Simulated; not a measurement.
# Where the states of PbF$_{4}$ lie

```cif
data_structure
_symmetry_space_group_name_H-M 'I4/mmm'
_symmetry_Int_Tables_number 139
_cell_length_a 4.2470
_cell_length_b 4.2470
_cell_length_c 8.0300
_cell_angle_alpha 90.000
_cell_angle_beta 90.000
_cell_angle_gamma 90.000
_cell_volume 144.84
loop_
_atom_site_label
_atom_site_type_symbol
_atom_site_symmetry_multiplicity
_atom_site_Wyckoff_symbol
_atom_site_fract_x
_atom_site_fract_y
_atom_site_fract_z
_atom_site_occupancy
Pb1 Pb 2 a 0.00000 0.00000 0.00000 1
F1 F 4 e 0.00000 0.00000 0.24500 1
F2 F 4 c 0.00000 0.50000 0.00000 1
```

The runs use the primitive cell with vectors (-2.123, 2.123, 4.015), (2.123, -2.123, 4.015), (2.123, 2.123, -4.015) Å, to which the k mesh refers.

It takes space group I4/mmm (No. 139, tetragonal). Conventional cell: a = 4.247 Å, b = 4.247 Å, c = 8.030 Å, α = 90.00°, β = 90.00°, γ = 90.00°. Around Pb (site symmetry 4/mmm) lie 6 F at 1.97 to 2.12 Å. Around F (site symmetry 4mm) lie 1 Pb at 1.97 Å. Around F (site symmetry mmm) lie 2 Pb at 2.12 Å.

The geometry is COD entry 1528583, unchecked; take it as a test cell.

No spin–orbit coupling, which matters for the heavy atoms here.

All numbers below come from DFT, PBE, all-electron LAPW, scalar-relativistic.

Sampling and basis: a Γ-centred 7×7×7 k mesh, Fermi–Dirac smearing of 0.01 eV, basis error target 1 meV/atom, no spin polarisation.

States per eV and cell, averaged over 0.4 eV, from -5.9 to 3.9 eV, with energies (bin centres) from the valence-band top; empty bins are left out. The partial columns, the largest 3 alone, are projections on Löwdin-orthogonalised atomic shells (those that the program's projection atoms carry: the occupied ones and, for some elements, an empty d or f shell; other empty shells have no column), summed over atoms of an element. Weights on diffuse s and p shells depend on that basis and aren't pure angular character.

```tsv
E (eV)	total	F 2p	Pb 6s	Pb 6p
-5.8	0.90	0.49	0.31	0.02
-5.4	0.44	0.26	0.14	0.02
-5.0	0.22	0.14	0.05	0.02
-4.6	0.09	0.07	0.01	0.01
-4.2	0.80	0.66	0.00	0.13
-3.8	1.28	1.04	0.02	0.19
-3.4	1.17	0.93	0.04	0.14
-3.0	2.06	1.74	0.04	0.21
-2.6	3.78	3.31	0.03	0.28
-2.2	2.26	1.95	0.04	0.15
-1.8	7.14	6.72	0.02	0.24
-1.4	8.89	8.63	0.03	0.08
-1.0	7.55	7.37	0.02	0.05
-0.6	10.46	10.20	0.02	0.04
-0.2	9.61	9.51	0.00	0.02
2.2	0.01	0.01	0.01	0.00
2.6	0.22	0.10	0.09	0.01
3.0	0.55	0.26	0.24	0.02
3.4	0.74	0.33	0.33	0.03
3.8	0.84	0.37	0.39	0.03
```

(1) Which of the resolved shells contributes most in the top eV of the valence band?

## Answers

(1) F 2p, with 98 % of all states there; Pb 5d follows with 1 %.

Timing: the run behind this (5 atoms in its input) took 55 s (wall time) on 2 threads of Intel Xeon Platinum 8488C (Sapphire Rapids), with a peak memory of 0.77 GiB. Launch command: `dft run input.yaml --threads 2 --pin off --max-ram 6144MiB --backend cpu --events-out ev --progress --plain --runs-dir out`. The host was shared, and the program was a development build.
